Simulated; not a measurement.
**InSb: one input, then a changed one**

The geometry is COD entry 1540804, unchecked; take it as a test cell. Its inner coordinates are ideal values, not refined ones.

First run: DFT, PBE, all-electron LAPW, scalar-relativistic.

Command: `dft run input.yaml --threads 1 --pin off --max-ram 2048MiB --backend cpu --events-out ev --progress --plain --runs-dir out` The run took 110 s on 1 thread of Arm Neoverse V1 (shared host), peak memory 0.59 GiB.

```yaml
crystal:
  lattice:
    - [2.919, 0.0, 0.0]
    - [0.0, 5.618, 0.0]
    - [0.0, 0.0, 3.066]
  atoms:
    - { symbol: In, position: [0.0, 0.0, 0.0] }
    - { symbol: Sb, position: [0.0, 0.5, 0.75] }
kpoints:
  mp_grid: { grid: [14, 7, 13] }
scf:
  occupations: { method: fermi_dirac, width: 0.08 }
hamiltonian:
  xc: pbe
  pseudopotentials: { kind: all_electron, lapw: { basis_error: 0.003 } }
output:
  forces: true
  stress: true
  eigenvalues: true
```

Result: converged; pressure 9.93 GPa; largest force 0.220 eV/Å; no gap on the k mesh; 9 SCF iterations.

Spin–orbit coupling is left out, though it moves levels of the heavy atoms by tenths of an eV or more.

The input is then changed:

```diff
@@ -7,4 +7,5 @@
     - { symbol: In, position: [0.0, 0.0, 0.0] }
     - { symbol: Sb, position: [0.0, 0.5, 0.75] }
+  symmetry: { detect: false }
 kpoints:
   mp_grid: { grid: [14, 7, 13] }
@@ -12,5 +13,5 @@
   occupations: { method: fermi_dirac, width: 0.08 }
 hamiltonian:
-  xc: pbe
+  xc: lda
   pseudopotentials: { kind: all_electron, lapw: { basis_error: 0.003 } }
 output:
```

(1) What does the second run give?

Results:

(1) It converged; pressure 4.56 GPa; largest force 0.147 eV/Å; no gap on the k mesh; 9 SCF iterations.
